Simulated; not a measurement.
Runs of the program on MnPt. The structure is tetragonal, space group P4/mmm (No. 123). The conventional cell has a = 2.830 Å, b = 2.830 Å, c = 3.660 Å, α = 90.00°, β = 90.00°, γ = 90.00°. Around Pt (site symmetry 4/mmm) lie 8 Mn at 2.71 Å and 4 Pt at 2.83 Å. Around Mn (site symmetry 4/mmm) lie 8 Pt at 2.71 Å and 4 Mn at 2.83 Å.

| task | level | cell | cutoff (eV) | smearing | points for each segment of the path | gap on the mesh (eV) | pressure (GPa) | moment (μB) | relaxed volume (Å³/atom) |
| --- | --- | --- | --- | --- | --- | --- | --- | --- | --- |
| relaxation of cell and atoms | revPBE | relaxed | 420 | fermi-dirac 0.05 eV | - | - | 0.0 | (b) | (a) |
| band structure | r2SCAN | as given | 500 | fermi-dirac 0.05 eV | 14 | none | 4.4 | 4.41 | - |
| band structure | BLYP | as given | 420 | fermi-dirac 0.05 eV | 14 | none | 12.9 | 4.06 | - |
| relaxation of cell and atoms | BLYP | relaxed | 420 | fermi-dirac 0.05 eV | - | - | 0.0 | 4.47 | 16.00 |
| single point | PBE | as given | 420 | gaussian 0.012 eV | - | none | (c) | 4.14 | - |

Alike in all rows: potentials or basis built-in PAW; spin collinear, ferromagnetic start; k mesh 9 × 9 × 7.

Q: Fill in the values left out.

A: (a) 15.45; (b) 4.46; (c) 4.2.

Caveats: the PAW data sets come from PBE, with cores solved anew for the run's functional, which leaves a small shift of forces and pressure (some runs); the plane-wave basis is chosen anew once the cell has moved, so the energies of steps on either side of that aren't comparable (some runs); spin-orbit coupling is left out, which moves the levels of the heavy elements (some runs); the magnetic or orbital state may not be the lowest (some runs).

A k mesh can miss the band edges, and the runs leave out spin-orbit coupling on Pt.

A gap of «none» marks a metal or a gap under the smearing width.

Wall-clock times with 2 atoms in the input: BLYP band structure, 6 s on 2 threads; PBE single point, 7.4 s on one thread; revPBE cell relaxation, 21 s on 2 threads; BLYP cell relaxation, 23 s on 2 threads; r2SCAN band structure, 24 s on one thread. They ran on Intel Xeon Platinum 8259CL (Skylake/Cascade Lake) or Intel Xeon at 2.3 GHz. The times give a sense of scale, and aren't a controlled comparison. The hosts were shared, so the times are rough. The program was a development build.
